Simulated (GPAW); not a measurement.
Runs of GPAW 26.7.0 on TiRh3. It takes space group Pm-3m (No. 221, cubic). Conventional cell: a = 3.822 Å, b = 3.822 Å, c = 3.822 Å, α = 90.00°, β = 90.00°, γ = 90.00°. Rh (site symmetry 4/mmm) has 8 Rh at 2.70 Å and 4 Ti at 2.70 Å as nearest neighbours. Ti (site symmetry m-3m) is surrounded by 12 Rh at 2.70 Å. 

| level | gap on the mesh (eV) | pressure (GPa) | relaxed volume (Å³/atom) |
| --- | --- | --- | --- |
| PBEsol+D3 | none | 0.0 | 13.45 |
| PBEsol+D3(BJ)+ATM | none | 0.0 | (a) |
| PBEsol+D4 | none | 0.2 | 13.57 |
| PBEsol+D3(BJ) | none | 0.0 | 13.41 |
| PBEsol | none | 0.0 | (b) |

Alike in all rows: task relaxation of cell and atoms; potentials or basis PAW data sets generated in the run's folder for this functional, pw; no spin polarisation; cell relaxed; k mesh 7 × 7 × 7; cutoff (eV) 600; smearing fermi-dirac 0.05 eV.

Question: Estimate the missing entries.

Answer: (a) 13.53; (b) 13.80.

Caveats: the real-space grid changes only in steps as the cell moves; pairwise dispersion overbinds metals, which lowers pressure and volume (some runs).

A k mesh can miss the band edges, and the runs leave out spin-orbit coupling on Rh.

A gap of «none» marks a metal or a gap under the smearing width.

Timing: 5 timed runs behind this (inputs of 4 atoms) took 99 s to 2.4 min of wall time each (median 2 min), on one thread of Intel Xeon Platinum 8488C (Sapphire Rapids). Of these: PBEsol+D4 cell relaxation, 99 s; PBEsol+D3 cell relaxation, 2.4 min. This isn't a like-for-like benchmark. The hosts were shared with other jobs, which can slow a run.
